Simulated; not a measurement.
ScAg: enthalpy against pressure

ScAg, Pm-3m, a = 3.437 Å. The structure is a COD entry; whether it is the stable form wasn't checked. The program: PBE, PAW, 420 eV, Γ-centred 12×12×12 mesh on 2 atoms, Gaussian smearing 0.10 eV; no spin polarisation. Cell and atoms are relaxed at each pressure, and no other structure is tried, so the rows at high pressure may lie past a change of phase. y is the enthalpy over the state at zero pressure; there V0 = 20.302 Å³/atom. The pressures are the targets, met within 0.04 GPa.

```tsv
P (GPa)	y (eV/atom)
-1.0	-0.1275
0.0	0.0000
1.0	0.1259
4.0	0.4953
12.0	1.4305
25.0	2.8405
50.0	?
90.0	8.7676
```

**Question.** Fit y = c1 P + c2 P² + c3 P³ to the other rows, say what c1 and c2 mean, and predict the missing value.

**Answer.** Least squares on the rows shown. y = 0.12540 P − 0.00053376 P² + 2.4761×10⁻⁶ P³. Since dH/dP = V, c1 is V0: 0.12540 eV/GPa × 160.2 = 20.089 Å³ against 20.302; c2 = −V0/(2B0) gives B0 = 117 GPa, where a Birch–Murnaghan fit to the volumes of the same runs (not shown) gives 82 GPa: a cubic over this range folds the higher terms into c2. Above P = −c2/(3 c3) = 72 GPa the cubic's slope, the volume, would rise with pressure, so the form fails there. At P = 50.0 the fit asked for gives 5.2451 eV/atom. The run gave 5.2868 eV/atom, so the fit is 0.0417 eV/atom too low, 0.47 % of the span of the series, against an rms of 0.0014 eV/atom on the fitted rows. With a term in P⁴ added, a fit to the same known rows predicts 5.3615 eV/atom, which misses by about as much or more on the other side: the known rows don't fix the higher terms.

The mesh isn't the same in all rows (12×12×12, 14×14×14).

Cost: 8 of the runs behind this (inputs of 2 atoms) took 14 to 24 s of wall time each (median 16 s), on one thread of Arm Neoverse V1 (where recorded). For example: PBE cell relaxation, 18 s. Some hosts were shared with other jobs. The program was a development build.
